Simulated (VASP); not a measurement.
# Si (Fd-3m) in VASP: notebook

Runs on Si. Level: PBE. Tasks: single point.

Program: VASP 6.6.1. These are calculated values, not measurements. Logs are shortened: lines on timing, memory, paths and dates and some standing lists are left out, and cuts for length are marked.

**1. The crystal as given**

The structure is cubic, space group Fd-3m (No. 227). Conventional cell: a = 5.427 Å, b = 5.427 Å, c = 5.427 Å, α = 90.00°, β = 90.00°, γ = 90.00°. Si (site symmetry -43m) is surrounded by 4 Si at 2.35 Å.

**2. Single point, PBE**

INCAR reads:

```
SYSTEM = Si
PREC = Accurate ; ENCUT = 350
EDIFF = 1E-7 ; ISMEAR = 0
SIGMA = 0.02 ; LREAL = .FALSE.
LASPH = .TRUE. ; NELM = 60
ALGO = Normal ; ISIF = 2
LWAVE = .FALSE. ; LCHARG = .FALSE.
GGA = PE ; NBANDS = 11
```

KPOINTS reads:

```
regular mesh
0
G
  8 8 8
  0 0 0
```

POSCAR reads:

```
Si
1.0
    0.0000000000      2.7135600000      2.7135600000
    2.7135600000      0.0000000000      2.7135600000
    2.7135600000      2.7135600000      0.0000000000
Si
2
Direct
    0.7500000000      0.7500000000      0.7500000000
    0.5000000000      0.5000000000      0.5000000000
```

Potentials or basis: VASP PAW PBE potentials, release 64 (Si).

Run with:

```console
cat potpaw_PBE.64/Si/POTCAR > POTCAR
mpirun -np 1 vasp_std > vasp.out
```

OUTCAR:

```text
SYSTEM = Si
   PREC = Accurate
   ENCUT = 350
   EDIFF = 1E-7
   ISMEAR = 0
   LREAL = .FALSE.
   LASPH = .TRUE.
   NELM = 60
   ISIF = 2
   GGA = PE

 ion  position               nearest neighbor table
   1  0.750  0.750  0.750-   2 2.35   2 2.35   2 2.35   2 2.35
   2  0.500  0.500  0.500-   1 2.35   1 2.35   1 2.35   1 2.35

  LATTYP: Found a face centered cubic cell.
 ALAT       =     5.4271200000

  Lattice vectors:

 A1 = (   0.0000000000,   2.7135600000,   2.7135600000)
 A2 = (   2.7135600000,   0.0000000000,   2.7135600000)
 A3 = (   2.7135600000,   2.7135600000,   0.0000000000)

Analysis of symmetry for initial positions (statically):
=====================================================================
 Subroutine PRICEL returns:
 Original cell was already a primitive cell.

 Routine SETGRP: Setting up the symmetry group for a
 face centered cubic supercell.

 Subroutine GETGRP returns: Found 48 space group operations
 (whereof 24 operations were pure point group operations)
 out of a pool of 48 trial point group operations.

The static configuration has the point symmetry T_d .
 The point group associated with its full space group is O_h .

Analysis of symmetry for dynamics (positions and initial velocities):
=====================================================================
 Subroutine PRICEL returns:
 Original cell was already a primitive cell.

 Routine SETGRP: Setting up the symmetry group for a
 face centered cubic supercell.

 Subroutine GETGRP returns: Found 48 space group operations
 (whereof 24 operations were pure point group operations)
 out of a pool of 48 trial point group operations.

The dynamic configuration has the point symmetry T_d .
 The point group associated with its full space group is O_h .

 Subroutine INISYM returns: Found 48 space group operations
 (whereof 24 operations are pure point group operations),
 and found     1 'primitive' translations

----------------------------------------------------------------------------------------

                                     Primitive cell

  volume of cell :      39.9621

  direct lattice vectors                    reciprocal lattice vectors
     0.000000000  2.713560000  2.713560000    -0.184259792  0.184259792  0.184259792
     2.713560000  0.000000000  2.713560000     0.184259792 -0.184259792  0.184259792
     2.713560000  2.713560000  0.000000000     0.184259792  0.184259792 -0.184259792

  length of vectors
     3.837553354  3.837553354  3.837553354     0.319147321  0.319147321  0.319147321

  position of ions in fractional coordinates (direct lattice)
     0.750000000  0.750000000  0.750000000
     0.500000000  0.500000000  0.500000000

  ion indices of the primitive-cell ions
   primitive index   ion index
                 1           1
                 2           2

----------------------------------------------------------------------------------------

 KPOINTS: regular mesh

Automatic generation of k-mesh.
 Grid dimensions read from file:
 generate k-points for:    8    8    8

 Generating k-lattice:

  Cartesian coordinates                     Fractional coordinates (reciprocal lattice)
    -0.023032474  0.023032474  0.023032474     0.125000000  0.000000000  0.000000000
     0.023032474 -0.023032474  0.023032474     0.000000000  0.125000000  0.000000000
     0.023032474  0.023032474 -0.023032474     0.000000000  0.000000000  0.125000000

  Length of vectors
     0.039893415  0.039893415  0.039893415

  Shift w.r.t. Gamma in fractional coordinates (k-lattice)
     0.000000000  0.000000000  0.000000000

 Subroutine IBZKPT returns following result:
 ===========================================

 Found     29 irreducible k-points:

 Following reciprocal coordinates:
            Coordinates               Weight
  0.000000  0.000000  0.000000      1.000000
  0.125000  0.000000  0.000000      8.000000
  0.250000  0.000000  0.000000      8.000000
  0.375000  0.000000  0.000000      8.000000
  0.500000  0.000000  0.000000      4.000000
  0.125000  0.125000  0.000000      6.000000
[... 16 lines left out ...]
  0.500000  0.250000  0.125000     48.000000
 -0.375000  0.250000  0.125000     24.000000
 [... further k-points ...]
   k-points           NKPTS =     29   k-points in BZ     NKDIM =     29   number of bands    NBANDS=     11
   number of dos      NEDOS =    301   number of ions     NIONS =      2
   total plane-waves  NPLWV =  13824
   dimension x,y,z NGX =    24 NGY =   24 NGZ =   24
   dimension x,y,z NGXF=    48 NGYF=   48 NGZF=   48
   ions per type =               2
   NGX,Y,Z   is equivalent  to a cutoff of  10.40, 10.40, 10.40 a.u.
   NGXF,Y,Z  is equivalent  to a cutoff of  20.79, 20.79, 20.79 a.u.
 SYSTEM =  Si
   PREC   = accura    normal or accurate (medium, high low for compatibility)
   ISTART =      0    job   : 0-new  1-cont  2-samecut
   ICHARG =      2    charge: 1-file 2-atom 10-const
   ISPIN  =      1    spin polarized calculation?
   LNONCOLLINEAR =      F non collinear calculations
   LSORBIT =      F    spin-orbit coupling
   LASPH  =      T    aspherical Exc in radial PAW
   ENCUT  =  350.0 eV  25.72 Ry    5.07 a.u.   5.85  5.85  5.85*2*pi/ulx,y,z
   NELM   =     60;   NELMIN=  2; NELMDL= -5     # of ELM steps
   EDIFF  = 0.1E-06   stopping-criterion for ELM
   LREAL  =      F    real-space projection
   EDIFFG = 0.1E-05   stopping-criterion for IOM
   NSW    =      0    number of steps for IOM
   IBRION =     -1    ionic relax: 0-MD 1-quasi-New 2-CG
   NFREE  =      0    steps in history (QN), initial steepest desc. (CG)
   ISIF   =      2    stress and relaxation
   ISYM   =      2    0-nonsym 1-usesym 2-fastsym
   POTIM  = 0.5000    time-step for ionic-motion
   TEBEG  =    0.0;   TEEND  =   0.0 temperature during run
   PSTRESS=    0.0 pullay stress
   NELECT =       8.0000    total number of electrons
   NUPDOWN=      -1.0000    fix difference up-down
   EMIN   =  10.00;   EMAX   =-10.00  energy-range for DOS
   EFERMI =   0.00;   METHOD = LEGACY
   ISMEAR =     0;   SIGMA  =   0.02  broadening in eV -4-tet -1-fermi 0-gaus
   EFERMI_NEDOS =   21; number of points for ismear=-14 and -15
   IALGO  =     38    algorithm
   IMIX   =      4    mixing-type and parameters
     AMIX     =   0.40;   BMIX     =  1.00
     AMIX_MAG =   1.60;   BMIX_MAG =  1.00
  volume/ion in A,a.u.               =      19.98       134.84
  Fermi-wavevector in a.u.,A,eV,Ry     =   0.957684  1.809760 12.478691  0.917158
  Thomas-Fermi vector in A             =   2.086724
   LORBIT       =      0    0 simple, 1 ext, 2 COOP (PROOUT), +10 PAW based schemes
   GGA     = PE    functional components
   LHFCALC =     F    Hartree Fock is set to
   AEXX    =    0.0000 exact exchange contribution
   IVDW    =     0    specifies the selected vdW correction
   LEPSILON=     F    determine dielectric tensor
   LRPA    =     F    only Hartree local field effects (RPA)
 non-spin polarized calculation
 Gauss-broadening in eV      SIGMA  =   0.02
  energy-cutoff  :      350.00
  volume of cell :       39.96
 maximum number of plane-waves:       609
   NGX = 11   NGY = 11   NGZ = 11

 number of electron       7.9999999 magnetization

 Free energy of the ion-electron system (eV)
  ---------------------------------------------------
  ext. energy  EPLUGINS =         0.00000000
  ---------------------------------------------------
  free energy    TOTEN  =       -10.83787982 eV

  energy without entropy =      -10.83787982  energy(sigma->0) =      -10.83787982

 E-fermi :   5.9881     XC(G=0):  -9.4161

 val. band max:        5.8482667678   @ k =   0.0000   0.0000   0.0000
 cond. band min:       6.4619261483   @ k =   0.3750   0.3750   0.0000
 fundamental gap:      0.6136593805
 Fermi energy:         5.9881291595

 k-point     1 :       0.0000    0.0000    0.0000
  band No.  band energies     occupation
      1      -6.1239      2.00000
      2       5.8483      2.00000
      3       5.8483      2.00000
      4       5.8483      2.00000
      5       8.4145      0.00000
      6       8.4145      0.00000
      7       8.4145      0.00000
      8       9.2441      0.00000
      9      13.5717      0.00000
     10      13.5717      0.00000
     11      13.8154      0.00000

 k-point     2 :       0.1250    0.0000    0.0000
  band No.  band energies     occupation
      1      -5.9194      2.00000
      2       4.2506      2.00000
      3       5.5592      2.00000
      4       5.5592      2.00000
      5       8.3593      0.00000
      6       8.8403      0.00000
      7       8.8403      0.00000
      8      10.5831      0.00000
      9      13.0926      0.00000
     10      13.0926      0.00000
     11      14.6034      0.00000

 k-point     3 :       0.2500    0.0000    0.0000
  band No.  band energies     occupation
      1      -5.3227      2.00000
      2       1.9199      2.00000
      3       5.0881      2.00000
      4       5.0881      2.00000
      5       7.8873      0.00000
      6       9.3581      0.00000
      7       9.3581      0.00000
      8      12.7885      0.00000
      9      13.0490      0.00000
     10      13.0490      0.00000
     11      14.8518      0.00000

 k-point     4 :       0.3750    0.0000    0.0000
  band No.  band energies     occupation
      1      -4.4271      2.00000
      2      -0.1032      2.00000
      3       4.7610      2.00000
      4       4.7610      2.00000
      5       7.5237      0.00000
      6       9.3011      0.00000
      7       9.3011      0.00000
      8      13.7376      0.00000
      9      14.4383      0.00000
     10      14.4383      0.00000
     11      15.5587      0.00000
[... 239 lines left out ...]
 k-point    22 :       0.3750    0.2500    0.1250
  band No.  band energies     occupation
      1      -4.7920      2.00000
      2       1.5597      2.00000
      3       3.1318      2.00000
      4       4.4197      2.00000
      5       8.2983      0.00000
      6       9.7613      0.00000
      7      10.0430      0.00000
      8      11.3584      0.00000
      9      13.6495      0.00000
     10      16.1226      0.00000
     11      16.9526      0.00000

 k-point    23 :       0.5000    0.2500    0.1250
  band No.  band energies     occupation
      1      -3.9019      2.00000
      2       0.0048      2.00000
      3       2.5238      2.00000
      4       3.9170      2.00000
      5       8.7288      0.00000
      6       9.4069      0.00000
      7      10.8739      0.00000
      8      11.7927      0.00000
      9      14.8822      0.00000
     10      15.5962      0.00000
     11      17.8622      0.00000

 k-point    24 :      -0.3750    0.2500    0.1250
  band No.  band energies     occupation
      1      -3.2478      2.00000
      2      -0.9426      2.00000
      3       2.3953      2.00000
      4       3.6868      2.00000
      5       8.9224      0.00000
      6       8.9804      0.00000
      7      11.7684      0.00000
      8      12.9736      0.00000
      9      13.2567      0.00000
     10      16.4422      0.00000
     11      17.5672      0.00000

 [... further k-points ...]
[... 5 lines left out ...]
  --------------------------------------------------------------------------------------
  -------------------------------------------------------------------------------------
  Total        0.5226339      0.5226339      0.5226339     -0.0000000      0.0000000      0.0000000
  in kB       20.9536609     20.9536609     20.9536609     -0.0000000      0.0000000      0.0000000
  external PRESSURE =      20.9536609 kB  Pullay stress =       0.0000000 kB

 VOLUME and BASIS-vectors are now :
 -----------------------------------------------------------------------------
  energy-cutoff  :      350.00
  volume of cell :       39.96
      direct lattice vectors                 reciprocal lattice vectors
     0.000000000  2.713560000  2.713560000    -0.184259792  0.184259792  0.184259792
     2.713560000  0.000000000  2.713560000     0.184259792 -0.184259792  0.184259792
     2.713560000  2.713560000  0.000000000     0.184259792  0.184259792 -0.184259792

 POSITION                                       TOTAL-FORCE (eV/Angst)
 -----------------------------------------------------------------------------------
      4.07034      4.07034      4.07034        -0.000000     -0.000000     -0.000000
      2.71356      2.71356      2.71356         0.000000      0.000000      0.000000
 -----------------------------------------------------------------------------------
    total drift:                                0.000000      0.000000      0.000000

  FREE ENERGIE OF THE ION-ELECTRON SYSTEM (eV)
  ---------------------------------------------------
  free  energy   TOTEN  =       -10.8378798169 eV

  energy  without entropy=      -10.8378798169  energy(sigma->0) =      -10.83787982
```

Wall time 5 s (1 thread of Intel Xeon Platinum 8375C at 2.90GHz (Ice Lake), shared host); peak memory 0.12 GiB.

Results:

| Item | Value |
| --- | --- |
| Free energy | -10.8379 eV |
| Pressure | 2.1 GPa |
| Band gap on the k mesh | 0.61 eV, indirect (least direct gap 2.57 eV) |

A k mesh can miss the band edges. PBE gaps usually lie below the measured ones, often by a third to a half.

**3. Single point, PBE**

Changes to INCAR since step 2:

```diff
@@ -1,3 +1,3 @@
 SYSTEM = Si
-PREC = Accurate ; ENCUT = 350
+PREC = Accurate ; ENCUT = 400
 EDIFF = 1E-7 ; ISMEAR = 0
```

KPOINTS is that of step 2.

POSCAR is that of step 2.

Potentials or basis: VASP PAW PBE potentials, release 64 (Si).

Run with:

```console
cat potpaw_PBE.64/Si/POTCAR > POTCAR
mpirun -np 1 vasp_std > vasp.out
```

Wall time 8.9 s (1 thread of Intel Xeon Platinum 8375C at 2.90GHz (Ice Lake), shared host); peak memory 0.14 GiB.

Results (log left out):

| Property | Result |
| --- | --- |
| Free energy | -10.8397 eV |
| Pressure | 2.1 GPa |
| Band gap on the k mesh | 0.61 eV, indirect (least direct gap 2.57 eV) |

Levels at points of the mesh, in eV from the valence-band top:
| k point | band 1 | band 2 | band 3 | band 4 | band 5 | band 6 | band 7 | band 8 | band 9 |
| --- | --- | --- | --- | --- | --- | --- | --- | --- | --- |
| (0.00, 0.00, 0.00) | -11.97 | 0.00 | 0.00 | 0.00 | 2.57 | 2.57 | 2.57 | 3.40 | 7.72 |
| (0.50, 0.00, 0.00) | -9.63 | -6.98 | -1.20 | -1.20 | 1.55 | 3.34 | 3.34 | 7.73 | 10.56 |
| (0.50, 0.50, 0.00) | -7.82 | -7.82 | -2.85 | -2.85 | 0.71 | 0.71 | 10.13 | 10.13 | 10.98 |

A k mesh can miss the band edges. Expect the measured gap to be larger: semilocal functionals such as PBE lack the derivative discontinuity.

**4. Single point, PBE**

Changes to INCAR since step 3:

```diff
@@ -1,3 +1,3 @@
 SYSTEM = Si
-PREC = Accurate ; ENCUT = 400
+PREC = Accurate ; ENCUT = 450
 EDIFF = 1E-7 ; ISMEAR = 0
```

KPOINTS is that of step 3.

POSCAR is that of step 3.

Run with:

```console
cat potpaw_PBE.64/Si/POTCAR > POTCAR
mpirun -np 1 vasp_std > vasp.out
```

It took 11 s on 1 thread of Intel Xeon Platinum 8375C at 2.90GHz (Ice Lake), shared host; peak memory 0.14 GiB.

Results (log left out):

| Quantity | Value |
| --- | --- |
| Free energy | -10.8400 eV |
| Pressure | 2.1 GPa |
| Band gap on the k mesh | 0.61 eV, indirect (least direct gap 2.57 eV) |

Levels at points of the mesh, in eV from the valence-band top:
```csv
k point,band 1,band 2,band 3,band 4,band 5,band 6,band 7,band 8
"(0.00, 0.00, 0.00)",-11.97,0.00,0.00,0.00,2.57,2.57,2.57,3.40
"(0.50, 0.00, 0.00)",-9.63,-6.98,-1.20,-1.20,1.55,3.34,3.34,7.73
"(0.50, 0.50, 0.00)",-7.82,-7.82,-2.85,-2.85,0.71,0.71,10.13,10.13
```

A k mesh can miss the band edges. Expect the measured gap to be larger: semilocal functionals such as PBE lack the derivative discontinuity.

(Part 1 of 2 ends here.)
